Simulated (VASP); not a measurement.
The system is CaH2O2 (Portlandite).

```
Ca O H
1.0
     3.58900    0.00000    0.00000
    -1.79450    3.10817    0.00000
     0.00000    0.00000    4.91100
Ca O H
1 2 2
Cartesian
  -0.0173 0.0512 -0.0299
  1.8203 1.0927 1.1934
  0.0691 2.0856 3.7299
  1.7543 1.0522 2.1175
  -0.0060 2.0903 2.7463
```

The cell isn't the ideal one: atoms moved at random, drawn with an rms of 0.1 Å.

* Program: VASP 6.6.1
* Task: relaxation of the atoms
* Functional: BLYP
* Dispersion: D3
* Potentials or basis: VASP PAW PBE potentials, release 64 (Ca_sv, O_s, H_s)
* Cutoff: 400 eV
* k mesh: 9 × 9 × 6
* Occupations: methfessel-paxton, width 0.02 eV
* Spin: no spin polarisation

At the start: pressure 3.1 GPa; volume 10.96 Å³/atom.

Q: Where does the relaxation end?

A: Over 38 steps the energy falls by 32.1 meV/atom; space group P-3m1 (No. 164, to 0.05 Å).

The path:
```
step  energy change (eV)  largest force (eV/Å)  pressure (GPa)
   1              0.0000                4.5371            3.10
   2              1.2753                5.7631           -5.48
   3              0.1736                4.2862           -4.30
   4             -0.1123                1.6455           -1.95
   5             -0.1395                0.4196           -0.23
   6             -0.1411                0.3675           -0.62
   7             -0.1411                0.3676           -0.57
   8             -0.1450                0.3324           -0.84
   9             -0.1496                0.7016           -1.61
  10             -0.1504                0.6695           -1.61
  11             -0.1526                0.5694           -1.64
  12             -0.1560                0.3724           -1.69
  13             -0.1585                0.0805           -1.80
  14             -0.1585                0.0834           -1.79
  15             -0.1585                0.0831           -1.75
  16             -0.1587                0.0948           -1.63
  17             -0.1587                0.1684           -1.38
  18             -0.1588                0.1231           -1.53
  19             -0.1588                0.1154           -1.52
  20             -0.1591                0.0875           -1.50
  21             -0.1593                0.0888           -1.46
  22             -0.1592                0.0967           -1.37
  23             -0.1594                0.0897           -1.43
  24             -0.1594                0.0883           -1.40
  25             -0.1595                0.0842           -1.32
  26             -0.1595                0.0828           -1.32
  27             -0.1596                0.0785           -1.31
  28             -0.1597                0.0701           -1.27
  29             -0.1599                0.0538           -1.20
  30             -0.1599                0.0492           -1.18
  31             -0.1600                0.0475           -1.21
  32             -0.1600                0.0890           -1.31
  33             -0.1600                0.1086           -1.34
  34             -0.1601                0.1064           -1.34
  35             -0.1601                0.1008           -1.34
  36             -0.1602                0.0867           -1.35
  37             -0.1603                0.0597           -1.36
  38             -0.1605                0.0201           -1.38
```

Final structure:
```yaml
crystal:
  lattice:
    - [3.58900, 0.00000, 0.00000]
    - [-1.79450, 3.10817, 0.00000]
    - [0.00000, 0.00000, 4.91100]
  atoms:
    - { symbol: Ca, position: [0.00341, 0.01647, 0.99391] }
    - { symbol: O, position: [0.66924, 0.34938, 0.23476] }
    - { symbol: O, position: [0.33622, 0.68295, 0.75307] }
    - { symbol: H, position: [0.66724, 0.34459, 0.43748] }
    - { symbol: H, position: [0.33401, 0.67800, 0.55031] }
```

Caveat: the PAW data sets were made with another functional, which shifts forces and pressure a little.

Cost: the BLYP+D3 relaxation behind this (5 atoms in its input) needed 13 min (wall time) on one MPI rank of Intel Xeon 6975P-C (Granite Rapids). Command: `mpirun -np 1 vasp_std > vasp.out`. The host was shared with other jobs, which can slow a run.
